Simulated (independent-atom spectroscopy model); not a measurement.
Simulated without chemical shifts from Dirac-Slater cross sections, dipole angular factors and TPP-2M paths; analyser transmission is flat. The TPP-2M gap parameter is set to 0, which shortens the paths if the solid is an insulator. At this photon energy non-dipole terms are ignored and TPP-2M is extrapolated. Listed are full shells bound by more than 14 eV, with kinetic energy above 150 eV and area above 1 % of the strongest (a doublet is listed only if both partners pass the cuts on binding and kinetic energy, and then whole if its stronger partner passes 1 %); Auger lines and the 2s levels of N, O and F are left out, and shallow levels are bands in real solids. Conditions: photon energy 2984.3 eV, 45° between source and analyser; density 7.875 g/cm³.

Question: Every element of the compound shows at least one peak. Which elements are present, and in what ratio?

| binding energy (eV) | relative intensity |
| --- | --- |
| 23.8 | 6.7 |
| 26.9 | 4.9 |
| 54.6 | 3.8 |
| 55.5 | 2.7 |
| 73.5 | 5.6 |
| 92.6 | 6.4 |
| 94.6 | 2.7 |
| 117.8 | 18.7 |
| 119.0 | 3.0 |
| 122.2 | 14.9 |
| 136.0 | 2.4 |
| 157.0 | 22.8 |
| 159.3 | 2.6 |
| 160.7 | 16.2 |
| 162.3 | 18.1 |
| 166.5 | 8.6 |
| 229.6 | 10.3 |
| 385.0 | 43.4 |
| 405.7 | 30.9 |
| 440.1 | 47.1 |
| 464.0 | 33.6 |
| 609.5 | 25.9 |
| 678.8 | 27.1 |
| 720.5 | 11.1 |
| 805.2 | 11.2 |
| 846.2 | 8.2 |
| 939.0 | 8.3 |
| 1433.9 | 85.9 |
| 1474.3 | 44.8 |
| 1652.0 | 33.6 |
| 2389.0 | 100.0 |
| 2485.0 | 64.4 |
| 2580.0 | 86.2 |
| 2688.0 | 51.6 |

In this model the signal per atom, relative to the largest, is 0.862 for the peak at 2580.0, 0.429 for the peak at 1433.9, 1.00 for the peak at 2389.0.

Answer: TlBiSe₂. Assignments: 23.8 Bi 5d5/2, 26.9 Bi 5d3/2, 54.6 Se 3d5/2, 55.5 Se 3d3/2, 73.5 Tl 5p3/2, 92.6 Bi 5p3/2, 94.6 Tl 5p1/2, 117.8 Tl 4f7/2, 119.0 Bi 5p1/2, 122.2 Tl 4f5/2, 136.0 Tl 5s, 157.0 Bi 4f7/2, 159.3 Bi 5s, 160.7 Se 3p3/2, 162.3 Bi 4f5/2, 166.5 Se 3p1/2, 229.6 Se 3s, 385.0 Tl 4d5/2, 405.7 Tl 4d3/2, 440.1 Bi 4d5/2, 464.0 Bi 4d3/2, 609.5 Tl 4p3/2, 678.8 Bi 4p3/2, 720.5 Tl 4p1/2, 805.2 Bi 4p1/2, 846.2 Tl 4s, 939.0 Bi 4s, 1433.9 Se 2p3/2, 1474.3 Se 2p1/2, 1652.0 Se 2s, 2389.0 Tl 3d5/2, 2485.0 Tl 3d3/2, 2580.0 Bi 3d5/2, 2688.0 Bi 3d3/2. Intensity over signal per atom gives Bi 86.2/0.862 ≈ 100, Se 85.9/0.429 ≈ 200, Tl 100.0/1.00 ≈ 100, in the ratio 1 : 2 : 1.
